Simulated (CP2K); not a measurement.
## Cd: equation of state with PBE

The system is Cd.

```
Cd
1.0
     3.09307    0.00000    0.00000
    -1.54653    2.67868    0.00000
     0.00000    0.00000   10.43074
Cd
4
Direct
  0.66667 0.33333 0.75000
  0.00000 0.00000 0.50000
  0.33333 0.66667 0.25000
  0.00000 0.00000 0.00000
```

* Program: CP2K 2026.2
* Task: equation of state
* Functional: PBE
* Potentials or basis: POTENTIAL_UZH Cd GTH-PBE-q12; TZVP-MOLOPT-PBE-GTH basis
* Density cutoff: 6123 eV
* k mesh: 10 × 10 × 3
* Occupations: fermi-dirac, width 0.05 eV
* Spin: no spin polarisation
* SCF solver: diagonalisation with k points
* Quickstep method: GPW
* EPS_DEFAULT: 1.0E-10
* EPS_SCF: 1.0E-6
* MAX_SCF: 100
* SCF_GUESS: ATOMIC
* k points reduced by the point group: yes
* Mesh centred on Gamma: yes
* CHOLESKY: OFF
* EPS_EIGVAL: 1.0E-7
* MIXING METHOD: BROYDEN_MIXING
* MIXING ALPHA: 0.4
* NBUFFER: 8
* NGRIDS: 5
* Basis sets: Cd TZVP-MOLOPT-PBE-GTH-q12
* Potentials: Cd GTH-PBE-q12 of POTENTIAL_UZH
* ADDED_MOS: [14]
* REL_CUTOFF (Ry): 60 Ry
* MIXING BETA (1/bohr): 1.5 1/bohr
* CUTOFF of the grids: 450 Ry

```
Equilibrium volume                        : 22.91 Å³/atom (rough: see the caveat)
Bulk modulus at fixed shape and positions : 43 GPa (rough)
```

Energy against volume, from the lowest point:
```csv
volume (Å³/atom),energy (meV/atom)
20.309,51.84
20.741,34.36
21.173,21.01
21.606,11.30
22.038,4.82
22.470,1.17
22.902,0.00
```

All runs of the series together: 4.5 min on 3 threads of Arm Neoverse V2, with other jobs on the host.

Caveat: the minimum lies near or beyond the end of the volumes run; the cell was scaled at fixed shape and fractional positions, which overstates the stiffness of a crystal with free parameters, most of all of layers and chains; the basis of atomic orbitals isn't converged, which shifts pressures, moduli and gaps.
